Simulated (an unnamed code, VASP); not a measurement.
**LiCl (Fm-3m): VASP beside the unnamed code**

One calculation is typed for both programs; each brings its own data sets. How far apart do they land? The cell is taken from a series of runs on this material, whose earlier steps may have relaxed, scaled, displaced or heated it; both programs get it as it stands.

Main program and level: unnamed code; plane waves, with VASP 6.6.1 beside it; HSE06.

### Step 1. The structure

It takes space group Fm-3m (No. 225, cubic). The conventional cell has a = 5.065 Å, b = 5.065 Å, c = 5.065 Å, α = 90.00°, β = 90.00°, γ = 90.00°. Li has 6 Cl at 2.53 Å nearest. Nearest to Cl lie 6 Li at 2.53 Å. Farther neighbours and most contacts between anions are not listed.

### Step 2. VASP: single point, HSE06

With cell and atoms fixed, the geometry can't cause a difference; cores, projectors, grids and the points listed under the comparison can.

Lines of VASP's logs that name or quote its potential files are left out.

The run reads the wave functions of an earlier VASP run, which isn't shown here.

Input file INCAR:

```
SYSTEM = LiCl
PREC = Accurate
ENCUT = 650
EDIFF = 1E-06
NELM = 100
ISMEAR = -1
SIGMA = 0.01
LREAL = .FALSE.
ALGO = Normal
LHFCALC = .TRUE.
AEXX = 0.25
GGA = PE
HFSCREEN = 0.208
LASPH = .TRUE.
NBANDS = 11
PRECFOCK = Fast
LORBIT = 11
LWAVE = .FALSE.
LCHARG = .FALSE.
KPAR = 4
ISIF = 2
```

Input file POSCAR:

```
LiCl
1.0
    0.0000000000      2.5323621062      2.5323621062
    2.5323621062      0.0000000000      2.5323621062
    2.5323621062      2.5323621062      0.0000000000
Li Cl
1 1
Direct
    0.0000000000      0.0000000000      0.0000000000
    0.5000000000      0.5000000000      0.5000000000
```

Input file KPOINTS:

```
Automatic mesh
0
Gamma
6 6 6
0 0 0
```

PAW data sets: Li_sv and Cl (PBE family, release 64).

Command:

```bash
> mpirun -np 4 vasp_std
```

Numbers of over 12 decimals in the logs are rounded to 6 here.

The log of the run:

```text
[banner, memory and clock lines left out]
running    4 mpi-ranks, on    1 nodes
 distrk:  each k-point on    1 cores,    4 groups
 distr:  one band on    1 cores,    1 groups

 POSCAR found type information on POSCAR LiCl
 POSCAR found :  2 types and       2 ions
 LDA part: xc-table for (Slater+PW92), standard interpolation
 found WAVECAR, reading the header
 POSCAR, INCAR and KPOINTS ok, starting setup
 FFT: planning ... GRIDC
 FFT: planning ... GRID_SOFT
 FFT: planning ... GRID
 reading WAVECAR
 the WAVECAR file was read successfully
 initial charge from wavefunction
 entering main loop
       N       E                     dE             d eps       ncg     rms          rms(c)
DAV:   1    -0.845450009685E+01   -0.84545E+01   -0.13660E-01   352   0.325E+00    0.450E-01
DAV:   2    -0.845568400419E+01   -0.11839E-02   -0.42180E-03   440   0.571E-01    0.302E-01
DAV:   3    -0.845561368906E+01    0.70315E-04   -0.15875E-04   469   0.113E-01    0.178E-01
DAV:   4    -0.845558108696E+01    0.32602E-04   -0.19203E-05   422   0.390E-02    0.105E-01
DAV:   5    -0.845557229006E+01    0.87969E-05   -0.10113E-05   509   0.261E-02    0.625E-02
DAV:   6    -0.845557041856E+01    0.18715E-05   -0.26533E-06   413   0.145E-02    0.370E-02
DAV:   7    -0.845557007526E+01    0.34330E-06   -0.10568E-06   364   0.957E-03
   1 F= -.84555701E+01 E0= -.84555701E+01  d E =-.510518E-15
```

From OUTCAR (step 2):

```text
ion  position               nearest neighbor table
   1  0.000  0.000  0.000-   2 2.53   2 2.53   2 2.53   2 2.53   2 2.53   2 2.53
   2  0.500  0.500  0.500-   1 2.53   1 2.53   1 2.53   1 2.53   1 2.53   1 2.53

  LATTYP: Found a face centered cubic cell.
 ALAT       =     5.0647242124

 Subroutine GETGRP returns: Found 48 space group operations
 (whereof 48 operations were pure point group operations)

The static configuration has the point symmetry O_h .

 Found     16 irreducible k-points:

   k-points           NKPTS =     16   k-points in BZ     NKDIM =    216   number of bands    NBANDS=     11

   dimension x,y,z NGX =    30 NGY =   30 NGZ =   30
   dimension x,y,z NGXF=    60 NGYF=   60 NGZF=   60

   ENCUT  =  650.0 eV  47.77 Ry    6.91 a.u.   7.44  7.44  7.44*2*pi/ulx,y,z

   NELECT =      10.0000    total number of electrons

 k-points in reciprocal lattice and weights: Automatic mesh
   0.00000000  0.00000000  0.00000000       0.005
   0.16666667  0.00000000  0.00000000       0.037
   0.33333333  0.00000000  0.00000000       0.037
   0.50000000  0.00000000  0.00000000       0.019
   0.16666667  0.16666667  0.00000000       0.028
   0.33333333  0.16666667  0.00000000       0.111
   0.50000000  0.16666667  0.00000000       0.111
  -0.33333333  0.16666667  0.00000000       0.111
  -0.16666667  0.16666667  0.00000000       0.056
[...]
-0.33333333  0.33333333  0.16666667       0.111
  -0.33333333  0.50000000  0.16666667       0.056

  exchange ACFDT corr.  =         0.00000000  see jH, gK, PRB 81, 115126

 average (electrostatic) potential at core
       1 -56.1011       2 -88.5341

 E-fermi :   0.2160

 k-point     1 :       0.0000    0.0000    0.0000
  band No.  band energies     occupation
      1     -46.2958      2.00000
      2     -14.9017      2.00000
      3      -0.0887      2.00000
      4      -0.0887      2.00000
      5      -0.0887      2.00000
      6       7.8760      0.00000
      7      13.4113      0.00000
      8      13.4113      0.00000
      9      13.4113      0.00000
     10      16.3655      0.00000
    ...

 k-point     2 :       0.1667    0.0000    0.0000
  band No.  band energies     occupation
      1     -46.2948      2.00000
      2     -14.7467      2.00000
      3      -1.0529      2.00000
      4      -0.1700      2.00000
      5      -0.1700      2.00000
      6       8.5742      0.00000
      7      12.4060      0.00000
      8      13.0431      0.00000
      9      13.0431      0.00000
     10      14.8090      0.00000
    ...

 k-point     3 :       0.3333    0.0000    0.0000
  band No.  band energies     occupation
      1     -46.2930      2.00000
      2     -14.4073      2.00000
      3      -2.6188      2.00000
      4      -0.3205      2.00000
      5      -0.3205      2.00000
      6       8.4447      0.00000
      7      11.5066      0.00000
      8      11.5067      0.00000
      9      13.5468      0.00000
     10      16.8326      0.00000
    ...

  Total        0.1885034      0.1885034      0.1885034      0.0000000     -0.0000000      0.0000000
  in kB        9.2987041      9.2987041      9.2987041      0.0000000     -0.0000000      0.0000000
  external PRESSURE =       9.2987041 kB  Pullay stress =       0.0000000 kB

  energy-cutoff  :      650.00
  volume of cell :       32.48
      direct lattice vectors                 reciprocal lattice vectors
     0.000000000  2.532362106  2.532362106    -0.197444117  0.197444117  0.197444117
     2.532362106  0.000000000  2.532362106     0.197444117 -0.197444117  0.197444117
     2.532362106  2.532362106  0.000000000     0.197444117  0.197444117 -0.197444117

 POSITION                                       TOTAL-FORCE (eV/Angst)
 -----------------------------------------------------------------------------------
      0.00000      0.00000      0.00000        -0.000000     -0.000000     -0.000000
      2.53236      2.53236      2.53236         0.000000      0.000000      0.000000
 -----------------------------------------------------------------------------------
    total drift:                                0.000000      0.000002     -0.000000

  FREE ENERGIE OF THE ION-ELECTRON SYSTEM (eV)
  ---------------------------------------------------
  free  energy   TOTEN  =        -8.4555700753 eV

  energy  without entropy=       -8.4555700753  energy(sigma->0) =       -8.45557008

 total charge
# of ion       s       p       d       tot
------------------------------------------
    1        2.006   0.038   0.000   2.044
    2        1.583   3.620   0.000   5.203
--------------------------------------------------
tot          3.590   3.658   0.000   7.247

[... 3 further parts left out ...]
```

The run ends at a pressure of 0.93 GPa.

### Step 3. The unnamed code: single point, HSE06

The unnamed code runs on its PAW soft_1 files.

The same cell, functional, mesh and smearing now go to the unnamed code.

Input file input.yaml:

```yaml
crystal:
  lattice:
    - [0.0, 2.5323621062, 2.5323621062]
    - [2.5323621062, 0.0, 2.5323621062]
    - [2.5323621062, 2.5323621062, 0.0]
  atoms:
    - { symbol: Li, position: [0.0, 0.0, 0.0] }
    - { symbol: Cl, position: [0.5, 0.5, 0.5] }
basis:
  ecutwfc: 420
  xc_grid: 2
hamiltonian:
  xc: hse06
  pseudopotentials: { kind: paw, paw: { folder: soft_1 } }
kpoints:
  mp_grid: { grid: [6, 6, 6] }
scf:
  occupations: { method: fermi_dirac, width: 0.01 }
  max_iter: 150
output:
  forces: true
  stress: true
checkpoint:
  write: "../hse06.run"
  compress: false
  write_wavefunctions: false
  write_every: 100000
```

Command:

```bash
> dft run input.yaml --threads 4 --pin off --max-ram 15073MiB --backend cpu --events-out ev --progress --plain --runs-dir out
```

The log of the run:

```text
Warning: output.stress: scf.convergence.dr2_threshold = 1e-7 eV (the SCF's general default) is looser than the 2e-10 eV advised for a printed stress (1e-10 eV for each atom of the cell: 2). What an SCF threshold leaves in a stress goes as its square root, and in the free energy as the threshold itself, and one threshold admits the most on a small cell: [figures from the program's tests cut] Set scf.convergence.dr2_threshold to 2e-10 eV or tighter. The threshold is an SCF's pass mark: one that does not reach it within its budget of iterations ends unconverged, or closes short of it on a stop that the run arms, and scf.convergence.dr2_threshold's page says what that costs each kind of run
Warning: output.stress: scf.exx.energy_threshold = 1e-6 eV is looser than the 2e-8 eV advised for a stress under a hybrid functional (1e-8 eV for each atom of the cell: 2). Every SCF of the exchange loop can meet its threshold on dr2 while the loop round them stops early: no threshold on dr2 bounds what that leaves in the stress. Set scf.exx.energy_threshold to 2e-8 eV or tighter. The threshold is the loop's pass mark: a loop that does not reach it within its budget of cycles ends unconverged, and scf.exx.energy_threshold's page has the law
Engine: dft, aarch64-unknown-linux-gnu
Pseudopotentials: kind: paw
Pseudopotential: Li, paw, valence charge 3, recommended cutoff 420 eV (normal), soft_1/Li.paw
Pseudopotential: Cl, paw, valence charge 7, recommended cutoff 420 eV (normal), soft_1/Cl.paw
Functional definition: HSE06
  parameter a = 0.25
  parameter omega = 0.11/bohr
  exchange = pbe_x - a*pbe_x_sr(omega) + a*exact_x_sr(omega)
  correlation = pbe_c
Crystal: 2 atoms, lattice volume = 32.479 Å³
Basis set: ecut = 420 eV, 609 PW (Γ), exchange–correlation on 48×48×48 points (8 copies of the dense FFT grid, shifted against one another)
Bands: 9, of which v1, the nominal top of the filled ones, is band 5 counted from 1 (4 counted from 0)
Symmetry: 48 space group operations
Space group: Fm-3m (ITA 225), of the structure as read, at distance tolerance 3.2e-5 Å
k-points: 16 of 216
Non-local potential: Li, projectors of the file, l = 0: 3, l = 1: 2, l = 2: 1
Non-local potential: Cl, projectors of the file, l = 0: 2, l = 1: 2, l = 2: 1
PAW form: soft (Blöchl's): semilocal exchange-correlation on the pseudo side does not see the compensation charge
PAW frozen core: Cl, regenerated for the run's functional, and the local potential with it (the file was generated under x = pbe(κ = 0.804, μ = 0.219515), c = pbe(β = 0.066725))
PAW one-centre angular grid: Li, 110 points (default); XC on 160 Gauss nodes
PAW one-centre angular grid: Cl, 110 points (default); XC on 64 Gauss nodes
Initial density: superposition of atomic densities (chi_scale 0.1, normalization cell, long waves kept (reshape's long-wave potential 0.00 eV rms))
Initial wavefunctions: pseudopotential atomic-orbital guess
Functional: x = pbe(κ = 0.804, μ = 0.219515), c = pbe(β = 0.066725), warm-up for x = pbe(κ = 0.804, μ = 0.219515) + 0.25 (exact − pbe) at short range (hse, ω = 0.207870 Å⁻¹), c = pbe(β = 0.066725); HSE06 as pw.x's `hse` composes it (authors' and Libxc's form: `xc: wpbeh`)
SCF iter   1: F=—  HF=-1287.805369 eV  |F-HF|=—  |Δ(HF+E_count)|=         —  Δρ=2.94e-2  dr2=1.97e-1  ethr=1.00e-1  ⟨swp⟩=6.1  Hψ=518  notcnv=0
preconditioner: auto → none  [insulator: Δε(μ)=6.124 eV  Ē_g=14.008 eV  σ=0.010 eV  W_gap=1.00  n_scr=8 (ndim 8)  ℏωp=18.4 eV  f_vac=0.000  D(μ)=0.00/eV (n_scr^D=0)]
SCF iter   2: F=—  HF=-1287.816072 eV  |F-HF|=—  |Δ(HF+E_count)|=   1.07e-2  Δρ=1.40e-2  dr2=4.23e-2  ethr=1.97e-3  ⟨swp⟩=3.9  Hψ=375  notcnv=0
iter 3 solved again at ethr=2.04e-5 eV; its pass at ethr=4.23e-4 eV (dr2=2.04e-3 eV) is discarded
SCF iter   3: F=-1287.823763 eV  HF=-1287.824709 eV  |F-HF|=9.46e-4  |Δ(HF+E_count)|=   8.64e-3  Δρ=2.75e-3  dr2=2.05e-3  ethr=2.04e-5  ⟨swp⟩=3.1  Hψ=697  notcnv=0  defer=3
SCF 1 stopped early in 3 iterations: F = -1287.823763 eV  dr2 = 2.05e-3
  greatest PAW one-centre occupation: 0.999 electrons in one spin orbital (limit 2), on the Li atom at site 0 (counted from 0), in its partial waves of l = 0
Initial density: handed on by an earlier stage of this run
Initial wavefunctions: those handed on with the density
Functional: x = pbe(κ = 0.804, μ = 0.219515) + 0.25 (exact − pbe) at short range (hse, ω = 0.207870 Å⁻¹), c = pbe(β = 0.066725); HSE06 as pw.x's `hse` composes it (authors' and Libxc's form: `xc: wpbeh`)
Exchange kernel: α = 0.2500, screened, ω = 0.2079 Å⁻¹, Wigner–Seitz truncation, v(0) = 1045.6404 eV·Å³, q-mesh 6×6×6, nearest image of the exchange supercell L = 21.49 Å, pair-density grid 15×15×15, without the augmentation charges, whose exchange is taken in its separable form by FFT convolution over the k-point mesh (sized by the pseudopotential files, 20×20×20 at the most), smooth part of the exact exchange by density-matrix convolution
Frozen-core exchange: fock
SCF iter   1: F=—  HF=-1288.686209 eV  |F-HF|=—  |Δ(HF+E_count)|=         —  Δρ=5.10e-3  dr2=4.89e-3  ethr=2.05e-4  ⟨swp⟩=4.0  Hψ=494  notcnv=0
preconditioner: auto → none  [insulator: Δε(μ)=7.873 eV  Ē_g=16.187 eV  σ=0.010 eV  W_gap=1.00  n_scr=8 (ndim 8)  ℏωp=18.4 eV  f_vac=0.000  D(μ)=0.00/eV (n_scr^D=0)]
SCF iter   2: F=—  HF=-1288.685810 eV  |F-HF|=—  |Δ(HF+E_count)|=   3.99e-4  Δρ=1.75e-3  dr2=7.54e-4  ethr=4.44e-5  ⟨swp⟩=3.1  Hψ=356  notcnv=0
SCF iter   3: F=—  HF=-1288.687066 eV  |F-HF|=—  |Δ(HF+E_count)|=   1.26e-3  Δρ=4.78e-4  dr2=7.72e-5  ethr=5.95e-6  ⟨swp⟩=2.8  Hψ=303  notcnv=0  defer=2
SCF iter   4: F=—  HF=-1288.687064 eV  |F-HF|=—  |Δ(HF+E_count)|=   1.47e-6  Δρ=1.42e-4  dr2=4.76e-6  ethr=6.47e-7  ⟨swp⟩=2.9  Hψ=260  notcnv=0
SCF iter   5: F=-1288.687078 eV  HF=-1288.687076 eV  |F-HF|=2.82e-6  |Δ(HF+E_count)|=   1.14e-5  Δρ=3.35e-5  dr2=6.89e-7  ethr=3.47e-8  ⟨swp⟩=3.1  Hψ=273  notcnv=0
SCF 2 stopped early in 5 iterations: F = -1288.687078 eV  dr2 = 6.89e-7
hybrid outer 1: dexx = +1.503e-3 eV, tail = 3.67e-6 eV
Exchange kernel: α = 0.2500, screened, ω = 0.2079 Å⁻¹, Wigner–Seitz truncation, v(0) = 1045.6404 eV·Å³, q-mesh 6×6×6, nearest image of the exchange supercell L = 21.49 Å, pair-density grid 15×15×15, without the augmentation charges, whose exchange is taken in its separable form by FFT convolution over the k-point mesh (sized by the pseudopotential files, 20×20×20 at the most), smooth part of the exact exchange by density-matrix convolution
Frozen-core exchange: fock
SCF iter   1: F=—  HF=-1288.687099 eV  |F-HF|=—  |Δ(HF+E_count)|=         —  Δρ=1.94e-5  dr2=1.08e-7  ethr=1.83e-7  ⟨swp⟩=3.8  Hψ=369  notcnv=0
preconditioner: auto → none  [insulator: Δε(μ)=7.963 eV  Ē_g=16.241 eV  σ=0.010 eV  W_gap=1.00  n_scr=8 (ndim 8)  ℏωp=18.4 eV  f_vac=0.000  D(μ)=0.00/eV (n_scr^D=0)]
SCF iter   2: F=-1288.687099 eV  HF=-1288.687099 eV  |F-HF|=1.40e-9  |Δ(HF+E_count)|=   1.32e-8  Δρ=5.69e-6  dr2=3.99e-9  ethr=1.07e-9  ⟨swp⟩=3.8  Hψ=306  notcnv=0
SCF 3 converged in 2 iterations: F = -1288.687099 eV  dr2 = 3.99e-9
  Residual-converged pass: ⟨swp⟩=3.1  Hψ=294  notcnv=0  max |occ|·‖R‖ = 1.8e-6 eV (tolerance 2.4e-6 eV)  dr2=4.00e-9  dr2_onsite=1.15e-10  max |Δocc| = 0.0e0
hybrid outer 2: dexx = +1.638e-8 eV, tail = 8.73e-9 eV, Δε = 1.66e-3 eV (about 1.17e-4 eV left of the loop's levels)
hybrid SCF converged: 2 outer / 7 inner (+3 warm-up), last move |dexx| = 1.64e-8 eV, tail = 8.73e-9 eV
Stability not checked: this state was not tested for a lower state beside it, because the functional holds exact exchange (a hybrid, or Hartree-Fock), whose exchange loop this test does not read (fock_operator; see scf.lower_state_search)
Free energy (F): -1288.687099 eV
Frozen-core exchange: fock
Harris-Foulkes:  -1288.687099 eV  (|F-HF|=1.40e-9)
Internal energy: -1288.687099 eV  (E = F + TS)
E sigma→0 (E₀):  -1288.687099 eV
Fermi energy:    5.049899 eV
--- Per-component energies (eV) ---
  E_band       = -118.738428
  E_kinetic    = 170.516466
  E_local      = -319.233102  (includes V_loc(G=0)·N_el)
  E_nonlocal   = 11.424939
  E_hartree    = 93.482423
  E_xc         = -94.639225
  E_vxc        = -103.715960  (∫ρ·V_xc dr)
  E_exx        = -26.889859  (= α·E_x^exact, valence–valence)
  E_paw        = -680.149990  (= ΣΔE_a)
  E_vpaw       = -10.916307  (= ΣTr[D̂ρ^β])
  E_aug_tail   = 0.000370  (compensation charges beyond the density's cutoff)
  E_ewald      = -443.087971
  E_core_change = -0.111150  (= ΣΔE_core)
  E_smearing   = -0.000000  (= −TS)
  E_closure    = 0.000001  (closes the sum)
  Σ components = -1288.687099   (vs F -1288.687099, Δ=0.00e0)
--- Forces (eV/Å), atoms counted from 1 ---
  atom   1  Li     0.00000000    -0.00000000     0.00000000
  atom   2  Cl     0.00000000    -0.00000000     0.00000000
  max |Σ_I F_I| component: 1.11e-29 eV/Å
--- Stress (GPa, compression-positive) ---
        1.079830       0.000000      -0.000000
       -0.000000       1.079830      -0.000000
       -0.000000      -0.000000       1.079830
  P = ⅓ Tr σ = 1.0798 GPa (10.798 kbar)
--- Band table (eV; the first three rows and the last of 16) ---
  k-point 0: bands = ["-45.1406", "-13.7459", "1.0632", "1.0632", "1.0632", "9.0255"]
  k-point 1: bands = ["-45.1397", "-13.5914", "0.0994", "0.9822", "0.9822", "9.7241"]
  k-point 2: bands = ["-45.1379", "-13.2534", "-1.4655", "0.8321", "0.8321", "9.5928"]
  k-point 15: bands = ["-45.1354", "-12.7793", "-1.8230", "-0.8267", "-0.1627", "11.3375"]
  guard bands above this table: 3 of the run's 9 bands. The solve was not asked for them (output.publish_guard_bands: true or output.eigenvalues: true publishes all)
```

The job ended after 3.5 s (4 threads of Arm Neoverse V2, shared host; peak memory 0.75 GiB).

The run ends at a pressure of 1.08 GPa.

### Step 4. Side by side

Known differences besides the potentials themselves: exact exchange at q = 0 is treated differently, which shows on coarse meshes; VASP keeps PBE cores, the unnamed code makes them for the functional; the cutoff is 420 eV in the unnamed code and 650 eV in VASP; VASP takes a coarser grid for exact exchange (PRECFOCK = Fast). Total energies have different zeros and are not compared.

Both answers:

| quantity | unnamed code | VASP | difference |
| --- | --- | --- | --- |
| pressure (GPa) | 1.08 | 0.93 | +0.15 |
| gap on the k mesh (eV) | 7.962 | 7.965 | -0.002 |

A gap on the mesh is an upper bound, since the band edges may lie between its points.

### Step 5. What came out

```
difference in gap on the k mesh (single point, HSE06) : -0.0024 eV
```

The difference in gap on the k mesh is -0.0024 eV (single point, HSE06), within the 0.08 eV picked in this series as the mark of a large difference. How closely two codes agree says nothing of how well the functional describes the real material.

[Lines on the potential files, build, host, timing and source positions are cut from VASP's logs without a mark.]

[Logs are printed without paths, hosts, clocks, repeated set-up lines and the standing remarks that a program may print on its own settings, such as how far it seeks lower states.]

[Hosts, paths, dates, database ids (printed as entryN), source tags and the programs' standing remarks are cut or masked in the printed files.]

[VASP runs that did not converge can be left out without a line of their own.]
